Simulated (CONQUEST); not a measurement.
Here is a CONQUEST 1.3 calculation.

Conquest_input

```
IO.Title CsBr
IO.Coordinates coords.dat
IO.FractionalAtomicCoords T
IO.Iprint 2
IO.Iprint_init 1
General.NumberOfSpecies 2
General.PseudopotentialType hamann
General.FunctionalType 102
General.DifferentFunctional T
AtomMove.TypeOfRun static
AtomMove.FullStress T
Grid.GridCutoff 120
DM.SolutionMethod diagon
Diag.MPMesh T
Diag.GammaCentred T
Diag.MPMeshX 4
Diag.MPMeshY 4
Diag.MPMeshZ 3
Diag.kT 0.00099223
minE.SCTolerance 1e-6
SC.MaxIters 100
IO.AtomChargeOutput T
Spin.SpinPolarised T
Spin.FixSpin T
SC.LinearMixingFactor 0.3
SC.MaxPulay 8
Spin.Magn 0
%block ChemicalSpeciesLabel
1 132.910 Cs
2 79.900 Br
%endblock
```

The input coords.dat:

```
    9.7840294826     0.0000000000     0.0000000000
    0.0000000000     9.7840294826     0.0000000000
    0.0000000000     0.0000000000    13.8367071902
4
  0.0021715000   0.0004085000   0.9999925000 1 T T T
  0.5021715000   0.5004085000   0.4999925000 1 T T T
  0.0047410000   0.9993000000   0.4986120000 2 T T T
  0.5047410000   0.4993000000   0.9986120000 2 T T T
```

Potentials or basis: PseudoDojo NC PBEsol, SZ, grid cutoff 120 Ha.

Command:

```console
$ Conquest
```

What does it give for the largest force?

0.027 eV/Å.

Predict the Mulliken charges.

Cs +0.71; Br -0.71 e.

What does it give for the pressure?

1.0 GPa.

Forces on the atoms (eV/Å):
```
Cs   0.020 -0.009 -0.015
Cs   0.020 -0.009 -0.015
Br  -0.023  0.006  0.009
Br  -0.023  0.006  0.009
```

Caveat: the potentials were made for another functional, which shifts forces and pressure; the atomic basis is small; the basis of atomic orbitals isn't converged, which shifts pressures, moduli and gaps; the total moment is fixed, so each spin has its own Fermi level. The run has no spin-orbit coupling, so splittings on Cs are missing.

Time and hardware: the revPBE single point behind this took 33 s (wall time) on one thread of Intel Xeon Platinum 8488C (Sapphire Rapids). The host was shared with other jobs.
